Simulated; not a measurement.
BaAlGeH (P3m1) from a database structure, relaxed with r2SCAN, was run in a PAW code under altered settings. All numbers are computed, without spin polarisation but where a row says otherwise.

```
Ba Al Ge H
1.0
     4.34649    0.00000    0.00000
    -2.17324    3.76417    0.00000
     0.00000    0.00000    5.26033
Ba Al Ge H
1 1 1 1
Direct
  0.33333 0.66667 0.10176
  0.00000 0.00000 0.64148
  0.66667 0.33333 0.55428
  0.00000 0.00000 0.96848
```

The base run's other keys:
```yaml
kpoints:
  mp_grid: { grid: [6, 6, 4] }
hamiltonian:
  xc: r2scan
scf:
  occupations: { method: fixed }
  n_extra_bands: 5
```

It takes 7 iterations with 2173 plane waves at 500 eV and 24 k points, and leaves a mean stress of +0.01 GPa. The gap over this mesh is 1.050 eV. It ran on 4 threads of Arm Neoverse N1 (shared host).

Outcomes, with energy and stress as changes against the base:
```tsv
setting	outcome	ΔF (meV/atom)	Δ mean stress (GPa)	gap on the mesh (eV)	iterations	wall time
crystal.symmetry.detect: false	converged	0.0	0.00	1.050	7	16 s
hamiltonian.dispersion: d4	converged	-73	-0.52	1.050	7	5.8 s
scf.mixing.beta: 0.05	converged	0.0	0.00	1.050	9	6.5 s
scf.occupations: fermi_dirac 0.05	converged	0.0	0.00	1.050	7	5.9 s
scf.convergence.dr2_threshold: 1e-12	converged	0.0	0.00	1.050	10	6.8 s
hamiltonian.dispersion: rvv10	converged	–	-0.63	1.033	7	8.7 s
basis.ecutwfc: 500	converged	0.0	0.00	1.050	7	5.9 s
kpoints.mp_grid.shift: [0, 0, 0.5]	converged	-0.1	-0.01	1.133	7	5.3 s
scf.mixing.beta: 1.0	converged	0.0	0.00	1.050	6	5.5 s
kpoints.mp_grid.grid: [3, 3, 3]	converged	+52	-0.08	1.549	7	3 s
basis.ecutrho_ratio: 8	converged	0.0	0.00	1.050	7	7.3 s
scf.mixing.beta: 5.0	refused	–	–	–	–	0.04 s
scf.max_iter: 1	not converged	–	–	–	1	2.8 s
```
A dash marks a value that wasn't obtained or can't be compared. Stress is positive in compression. The base took 7 s.

- hamiltonian.dispersion: d4. The free energy moves by -73 meV an atom, the mean stress by -0.52 GPa and the gap on the mesh by 0.000 eV (to 1.050). A pairwise correction adds to energy, forces and stress and leaves the bands alone.
- hamiltonian.dispersion: rvv10. The mean stress moves by -0.63 GPa and the gap on the mesh by -0.017 eV (to 1.033).
- kpoints.mp_grid.shift: [0, 0, 0.5]. The free energy moves by -0.1 meV an atom, the mean stress by -0.01 GPa and the gap on the mesh by +0.083 eV (to 1.133). The gap changes mostly because other points are sampled; a mesh that misses a band edge overestimates it.
- kpoints.mp_grid.grid: [3, 3, 3]. The free energy moves by +52 meV an atom, the mean stress by -0.08 GPa (single components by up to 1.0) and the gap on the mesh by +0.498 eV (to 1.549). The gap changes mostly because other points are sampled; a mesh that misses a band edge overestimates it. The mesh is too coarse.
- scf.mixing.beta: 5.0. The program doesn't start. Error: invalid value for `scf.mixing.beta`: must be finite and in (0, 1]; got 5
- scf.max_iter: 1. No converged result was reached. It stopped after 1 iteration; the base needs 7. Nothing that it printed is a property of the solid. Error: did not converge after 1 iteration: dr2 = 3.67e-2 (threshold 1.00e-7), under the density mixer `msr1`, which `scf.mixing.algorithm: auto` chose by the deck's other keys (type `scf.mixing.algorithm: msr1` to keep it) […]

Within 1 meV an atom, 0.1 GPa and 0.005 eV of the base stay: crystal.symmetry.detect: false; scf.mixing.beta: 0.05; scf.occupations: fermi_dirac 0.05; scf.convergence.dr2_threshold: 1e-12; basis.ecutwfc: 500; scf.mixing.beta: 1.0; basis.ecutrho_ratio: 8.

The runs are scalar-relativistic, without spin-orbit coupling.
